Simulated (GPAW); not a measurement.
# SiGe (P6_3mc) in GPAW: settings compared, part 2 of 2

GPAW 26.7.0. Earlier steps stand in the parts before.

## Step 3: Equation of state, r2SCAN

The input, run.py:

```python
from ase import Atoms
from ase.eos import EquationOfState
from ase.io import Trajectory
from ase.units import GPa
from gpaw import GPAW, PW

atoms = Atoms(['Ge', 'Ge', 'Si', 'Si'],
              cell=[[3.9044512986, 0.0, 0.0],
                    [-1.9522256493, 3.3813540124, 0.0],
                    [0.0, 0.0, 6.450783]],
              scaled_positions=[[0.3333333333, 0.6666666667, 0.000392],
                                [0.6666666667, 0.3333333333, 0.500392],
                                [0.3333333333, 0.6666666667, 0.374607],
                                [0.6666666667, 0.3333333333, 0.874607]],
              pbc=True)

traj = Trajectory('eos.traj', 'w')
volumes, energies = [], []
for x in [0.94, 0.96, 0.98, 1.0, 1.02, 1.04, 1.06]:
    a = atoms.copy()
    a.set_cell(atoms.cell * x**(1 / 3), scale_atoms=True)
    calc = GPAW(mode=PW(600),
                xc='MGGA_X_R2SCAN+MGGA_C_R2SCAN',
                kpts={'size': (6, 6, 4), 'gamma': True},
                occupations={'name': 'fermi-dirac', 'width': 0.05},
                nbands=18,
                convergence={'density': 1e-05, 'energy': 1e-05},
                maxiter=150,
                txt=f'eos-{x:.2f}.txt')
    a.calc = calc
    energies.append(a.get_potential_energy(force_consistent=True))
    volumes.append(a.get_volume())
    p = -a.get_stress()[:3].mean() / GPa
    calc.write(f'eos-{x:.2f}.gpw')
    traj.write(a)
    print(f'{x:.2f} {volumes[-1]:10.4f} A^3 {energies[-1]:14.6f} eV {p:9.3f} GPa', flush=True)

v0, e0, B = EquationOfState(volumes, energies, eos='birchmurnaghan').fit()
print(f'V0 = {v0:.4f} A^3, E0 = {e0:.6f} eV, B0 = {B / GPa:.2f} GPa')
```

Potentials or basis: GPAW PAW data sets (gpaw-data 1.2.1), pw.

Command:

```bash
$ OMP_NUM_THREADS=1 python run.py
```

Log:

```text
__  _  _
 | _ |_)|_||  |
 |__||  | ||/\| - 26.7.0

Input parameters:
  mode=PW(ecut=600.0),
  convergence={'density': 1e-05, 'energy': 1e-05},
  kpts=MonkhorstPack(size=(6, 6, 4), gamma=True),
  maxiter=150,
  nbands=18,
  occupations=Occupations(name='fermi-dirac', width=0.05),
  xc=XC(name='MGGA_X_R2SCAN+MGGA_C_R2SCAN')

Diagonalizing LCAO Hamiltonian
Converting LCAO to pw mode

            Si

            Ge
        Si

        Ge

Atoms  # Å, Bohr magnetons
|   | symbol |         x |        y |        z |    initial magnetic moments |
|---|--------|-----------|----------|----------|-----------------------------|
| 0 |     Ge | -0.000000 | 2.208218 | 0.002477 | ( 0.0000,  0.0000,  0.0000) |
| 1 |     Ge |  1.912373 | 1.104109 | 3.162026 | ( 0.0000,  0.0000,  0.0000) |
| 2 |     Si | -0.000000 | 2.208218 | 2.367178 | ( 0.0000,  0.0000,  0.0000) |
| 3 |     Si |  1.912373 | 1.104109 | 5.526727 | ( 0.0000,  0.0000,  0.0000) |

Unit cell  # Å
| periodic |         x |        y |        z |  lengths |     angles |
|----------|-----------|----------|----------|----------|------------|
|      yes |  3.824746 | 0.000000 | 0.000000 | 3.824746 |  90.000000 |
|      yes | -1.912373 | 3.312327 | 0.000000 | 3.824746 |  90.000000 |
|      yes |  0.000000 | 0.000000 | 6.319097 | 6.319097 | 120.000000 |

Number of symmetries: 6
Symmetry operations  # r_c * U_cc + t_c -> r_c
|   | kind |            matrix            |
|---|------|------------------------------|
| 0 |  σ   |  1, 1, 0,  0,-1, 0,  0, 0, 1 |
[... 129 lines left out ...]

convergence criteria:
- Maximum integral of absolute [dens]ity change: 1e-05 electrons / valence electron
- Maximum [total energy] change in last 3 cyles: 1e-05 eV / valence electron
- Maximum integral of absolute [eigenst]ate change: 4e-08 eV^2 / valence electron
maximum number of iterations: 150

SCF iterations
|iter     | |      energy | eigst |  dens |
|---------|-|-------------|-------|-------|
|iter:   1| |  -43.734246 | -0.21 |       |
|iter:   2| |  -41.967593 | -1.64 | -0.86 |
|iter:   3| |  -41.971062 | -1.64 | -0.86 |
|iter:   4| |  -41.993616 | -2.02 | -1.26 |
|iter:   5| |  -41.990846 | -3.71 | -2.03 |
|iter:   6| |  -41.991028 | -4.16 | -2.31 |
|iter:   7| |  -41.991082 | -5.34 | -2.98 |
|iter:   8| |  -41.991082c| -6.54 | -3.62 |
|iter:   9| |  -41.991081c| -7.60c| -4.04 |
|iter:  10| |  -41.991081c| -8.31c| -4.59 |
|iter:  11| |  -41.991081c| -8.79c| -5.13c|

Converged in 11 steps
Energy contributions relative to reference atoms: (reference = -129967.964205)

Energy contributions:
  Kinetic:          50.172032
  Coulomb:         -42.634736
  Zero:             -0.108269
  External:          0.000000
  Xc:              -49.420059
  Entropy:          -0.000098
  Spinorbit:         0.000000
  ----------------------------
  Free energy:     -41.991130
  Extrapolated:    -41.991081

dipole moment: (0.000118, 0.000200, -17.006829)  # |e|*Ang

Fermi level: 6.698
Eigenvalues  # (at kpt = [0.000, 0.000, 0.000])
| band index |      eig [eV] | occ [0-2] |
|------------|---------------|-----------|
|          0 |        -7.251 |     2.000 |
|          1 |        -4.845 |     2.000 |
|          2 |        -1.665 |     2.000 |
|          3 |         4.657 |     2.000 |
|          4 |         4.657 |     2.000 |
|          5 |         6.082 |     2.000 |
[... 8 lines left out ...]
|         14 |        11.102 |     0.000 |
|         15 |        13.357 |     0.000 |
|        ... |               |           |
|         17 |        13.833 |     0.000 |

Gap: 0.550 eV
Transition (v -> c):
  (s=0, k=0, n=7, [0.00, 0.00, 0.00]) -> (s=0, k=21, n=8, [0.50, 0.50, 0.00])
Direct/indirect transitions are different
Direct gap: 0.976 eV
Transition at: (s=0, k=0, n=7, [0.00, 0.00, 0.00])

Stress tensor  # eV/Ang^3
|         x |         y |         z |
|-----------|-----------|-----------|
| -0.042952 |  0.000000 |  0.000000 |
|  0.000000 | -0.042952 |  0.000000 |
|  0.000000 |  0.000000 | -0.041858 |

# Writing to eos-0.94.gpw (mode='')
```

stdout:

```text
0.94    80.0555 A^3     -41.991130 eV     6.823 GPa
0.96    81.7588 A^3     -42.051435 eV     4.519 GPa
0.98    83.4621 A^3     -42.088483 eV     2.451 GPa
1.00    85.1654 A^3     -42.104749 eV     0.595 GPa
1.02    86.8687 A^3     -42.102342 eV    -1.069 GPa
1.04    88.5720 A^3     -42.083141 eV    -2.560 GPa
1.06    90.2753 A^3     -42.048892 eV    -3.895 GPa
V0 = 85.7779 A^3, E0 = -42.105930 eV, B0 = 85.03 GPa
```

eos-0.96.txt:

```text
SCF iterations
|iter     | |      energy | eigst |  dens |
|---------|-|-------------|-------|-------|
|iter:   1| |  -43.811781 | -0.22 |       |
|iter:   2| |  -42.022865 | -1.65 | -0.86 |
|iter:   3| |  -42.019807 | -1.67 | -0.87 |
|iter:   4| |  -42.053907 | -2.05 | -1.29 |
|iter:   5| |  -42.051155 | -3.75 | -2.03 |
[... 49 lines left out ...]
  (s=0, k=0, n=7, [0.00, 0.00, 0.00]) -> (s=0, k=21, n=8, [0.50, 0.50, 0.00])
Direct/indirect transitions are different
Direct gap: 0.910 eV
Transition at: (s=0, k=0, n=7, [0.00, 0.00, 0.00])

Stress tensor  # eV/Ang^3
|         x |         y |         z |
|-----------|-----------|-----------|
| -0.028584 |  0.000000 |  0.000000 |
|  0.000000 | -0.028584 |  0.000000 |
|  0.000000 |  0.000000 | -0.027448 |

# Writing to eos-0.96.gpw (mode='')
```

What came out:

| Item | Value |
| --- | --- |
| Equilibrium volume | 21.44 Å³/atom (rough: see the caveat) |
| Bulk modulus at fixed shape and positions | 85 GPa (rough) |

Energy against volume, from the lowest point:
```
volume (Å³/atom)  energy (meV/atom)
          20.014              28.40
          20.440              13.33
          20.866               4.07
          21.291               0.00
          21.717               0.60
          22.143               5.40
          22.569              13.96
```

Caveat: the cell was scaled at fixed shape and fractional positions, which overstates the stiffness of a crystal with free parameters, most of all of layers and chains; the PAW data sets were made with another functional, which shifts forces and pressure a little.

## Step 4: Single point, TB-mBJ

The input, run.py:

```python
from ase import Atoms
from ase.dft.bandgap import bandgap
from ase.io import write
from gpaw import GPAW, PW

atoms = Atoms(['Ge', 'Ge', 'Si', 'Si'],
              cell=[[3.9044512986, 0.0, 0.0],
                    [-1.9522256493, 3.3813540124, 0.0],
                    [0.0, 0.0, 6.450783]],
              scaled_positions=[[0.3333333333, 0.6666666667, 0.000392],
                                [0.6666666667, 0.3333333333, 0.500392],
                                [0.3333333333, 0.6666666667, 0.374607],
                                [0.6666666667, 0.3333333333, 0.874607]],
              pbc=True)

calc = GPAW(mode=PW(600),
            xc='TB09',
            kpts={'size': (6, 6, 4), 'gamma': True},
            occupations={'name': 'fermi-dirac', 'width': 0.05},
            nbands=18,
            convergence={'density': 1e-05, 'energy': 1e-05},
            eigensolver='cg',
            maxiter=150,
            txt='gpaw.txt')
atoms.calc = calc
energy = atoms.get_potential_energy()
calc.write('gs.gpw')
write('result.traj', atoms)
print('Fermi level:', round(calc.get_fermi_level(), 4), 'eV')
print(f'Gap: {bandgap(calc)[0]:.4f} eV, direct: {bandgap(calc, direct=True)[0]:.4f} eV')
```

Potentials or basis: GPAW PAW data sets for LDA (gpaw-data 1.2.1), pw.

Command:

```bash
$ OMP_NUM_THREADS=1 python run.py
```

The run converged. Its results:

- Band gap on the k mesh: 1.06 eV, indirect (least direct gap 1.18 eV)

Levels at points of the mesh, in eV from the valence-band top:
```csv
k point,band 5,band 6,band 7,band 8,band 9,band 10,band 11,band 12
"(0.00, 0.00, 0.00)",-1.49,-0.30,0.00,0.00,1.18,2.40,2.57,2.57
"(0.00, 0.00, 0.50)",-0.90,-0.90,-0.90,-0.90,1.97,1.97,3.58,3.58
"(0.50, 0.50, 0.00)",-4.45,-2.98,-2.73,-1.43,1.06,2.66,3.71,3.82
"(0.50, 0.50, 0.50)",-2.41,-2.41,-2.35,-2.35,1.35,1.35,2.36,2.36
```

Caveat: a model potential gives levels but no total energy; the PAW data sets were made with another functional, which shifts forces and pressure a little. A k mesh can miss the band edges.

## Step 5: Summary

| task | level | potentials or basis | band path | band points | gap on the mesh (eV) |
| --- | --- | --- | --- | --- | --- |
| band structure | r2SCAN | GPAW PAW data sets (gpaw-data 1.2.1), pw | GMKGALHA,LM,KH | 60 | 0.66 |
| equation of state | r2SCAN | GPAW PAW data sets (gpaw-data 1.2.1), pw | - | - | - |
| single point | TB-mBJ | GPAW PAW data sets for LDA (gpaw-data 1.2.1), pw | - | - | 1.06 |

Alike in all rows: no spin polarisation; cell as given; k mesh 6 × 6 × 4; cutoff (eV) 600; smearing fermi-dirac 0.05 eV.

Caveats: the PAW data sets were made with another functional, which shifts forces and pressure a little; the cell was scaled at fixed shape and fractional positions, which overstates the stiffness of a crystal with free parameters, most of all of layers and chains (some runs); a model potential gives levels but no total energy (some runs).

Absolute energies hang on the potentials; compare differences alone.
